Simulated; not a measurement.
A plane-wave DFT run (scalar-relativistic PAW potentials unless the input names others): input and command.

```yaml
crystal:
  lattice:
    - [0.0, -1.7862260213, -2.0437955216]
    - [3.7695186786, -1.7862260213, 2.0437955216]
    - [-3.7695186786, -1.7862260213, 2.0437955216]
  atoms:
    - { symbol: Ti, position: [1.2207970482, 0.5393283292, 0.6106673923] }
    - { symbol: Ti, position: [0.7894788713, 0.031879867, 0.1017473466] }
    - { symbol: Si, position: [0.3018481956, 0.4376273704, -0.0830274431] }
    - { symbol: Si, position: [0.4848758849, 0.0926644334, 0.4721127042] }
kpoints:
  mp_grid: { grid: [12, 8, 8] }
hamiltonian:
  xc: pbesol
scf:
  occupations: { method: cold, width: 0.2 }
  lower_state_search: "off"
output:
  forces: true
  eigenvalues: true
  stress: true
```

```bash
dft run input.yaml --threads 1 --pin off --max-ram 2560MiB --backend cpu --events-out ev --progress --plain --runs-dir out
```

Abridged log:
```
Basis set: ecut = 420 eV, 1095 PW (Γ), exchange–correlation on 40×64×64 points (8 copies of the dense FFT grid, shifted against one another)
Bands: 20, of which v1, the nominal top of the filled ones, is band 16 counted from 1 (15 counted from 0)
Symmetry: 1 space group operations
k-points: 388 of 768 (time reversal used)
SCF iter   1: F=—  HF=-6181.193444 eV  |F-HF|=—  |Δ(HF+E_count)|=         —  Δρ=1.47e-2  dr2=9.79e-2  ethr=1.77e-3  ⟨swp⟩=4.8  Hψ=36627  notcnv=0
SCF iter   2: F=—  HF=-6181.179229 eV  |F-HF|=—  |Δ(HF+E_count)|=   1.42e-2  S|Δr|=    0.00e0  Δρ=8.07e-3  dr2=3.50e-2  ethr=3.06e-4  ⟨swp⟩=1.0  Hψ=10864  notcnv=0
SCF iter   3: F=—  HF=-6181.172451 eV  |F-HF|=—  |Δ(HF+E_count)|=   6.78e-3  S|Δr|=    0.00e0  Δρ=1.28e-3  dr2=1.08e-3  ethr=1.09e-4  ⟨swp⟩=2.0  Hψ=10175  notcnv=0
SCF iter   4: F=—  HF=-6181.172264 eV  |F-HF|=—  |Δ(HF+E_count)|=   1.87e-4  S|Δr|=    0.00e0  Δρ=3.92e-4  dr2=1.01e-4  ethr=3.37e-6  ⟨swp⟩=2.1  Hψ=10795  notcnv=0
SCF iter   5: F=—  HF=-6181.172254 eV  |F-HF|=—  |Δ(HF+E_count)|=   9.68e-6  S|Δr|=    0.00e0  Δρ=1.23e-4  dr2=9.82e-6  ethr=3.17e-7  ⟨swp⟩=2.0  Hψ=10595  notcnv=0
SCF iter   6: F=—  HF=-6181.172236 eV  |F-HF|=—  |Δ(HF+E_count)|=   1.76e-5  S|Δr|=    0.00e0  Δρ=2.90e-5  dr2=4.94e-7  ethr=3.07e-8  ⟨swp⟩=2.6  Hψ=13443  notcnv=0
SCF iter   7: F=-6181.172236 eV  HF=-6181.172236 eV  |F-HF|=1.39e-8  |Δ(HF+E_count)|=   6.36e-8  S|Δr|=    0.00e0  Δρ=7.56e-6  dr2=3.12e-8  ethr=3.13e-10  ⟨swp⟩=5.1  Hψ=33409  notcnv=0
SCF 1 converged in 7 iterations: F = -6181.172236 eV  dr2 = 3.12e-8
SCF converged after 7 iterations
Stability not checked: this state was not tested for a lower state beside it, because cold or Methfessel-Paxton smearing, or corrected tetrahedra, fill the levels in a way that the test cannot read (fill_not_monotonic; see scf.lower_state_search)
Free energy (F): -6181.172236 eV
Harris-Foulkes:  -6181.172236 eV  (|F-HF|=1.39e-8)
Internal energy: -6181.186344 eV  (E = F + TS)
E sigma→0 (E₀):  -6181.176939 eV
Entropy (-TS):   0.014108 eV (3.527 meV/atom)
Fermi energy:    13.605625 eV
Step filling:    the computed levels leave a gap of 0.0054 eV = 0.0 smearing widths at the electron count; against every level under it full and every level over it empty, smearing changes F+E_penalty+E_count by +6.868 meV and its σ→0 estimate by +2.165 meV
--- Forces (eV/Å), atoms counted from 1 ---
  atom   1  Ti    28.38069562     8.20446661    -1.07854419
  atom   2  Ti     5.56898418     2.88220593    -7.92566818
  atom   3  Si   -24.44906350   -10.13102456     4.93194702
  atom   4  Si    -9.50062101    -0.95566519     4.07230812
--- Stress (GPa, compression-positive) ---
      137.768831      45.874616     -33.324313
       45.874609      24.919022     -16.488710
      -33.324297     -16.488705      51.400929
  P = ⅓ Tr σ = 71.3629 GPa (713.629 kbar)
```

Apart from outputs and empty bands, the input differs from a reference run on usual settings in scf.lower_state_search: not typed → "off"; hamiltonian.xc: "lda" → "pbesol"; scf.occupations.method: "gaussian" → "cold"; scf.occupations.width: 0.15 → 0.2; basis.ecutwfc: 420 → not typed. The reference, at the same geometry (not necessarily relaxed), gave pressure 66.65 GPa, largest force 28.769 eV/Å, no gap on the mesh. This run converged in 7 SCF iterations (reference: 7) with a total energy on another zero, pressure 71.36 GPa, largest force 29.562 eV/Å, no gap on the mesh. Its smearing width is looser than usual. The Hamiltonian differs as well, so the change in the result can't be put down to that alone.

The run took 13 s on 1 thread of AMD EPYC 9R45 96-Core Processor (Zen 5), with other jobs on the host, peak memory 0.74 GiB.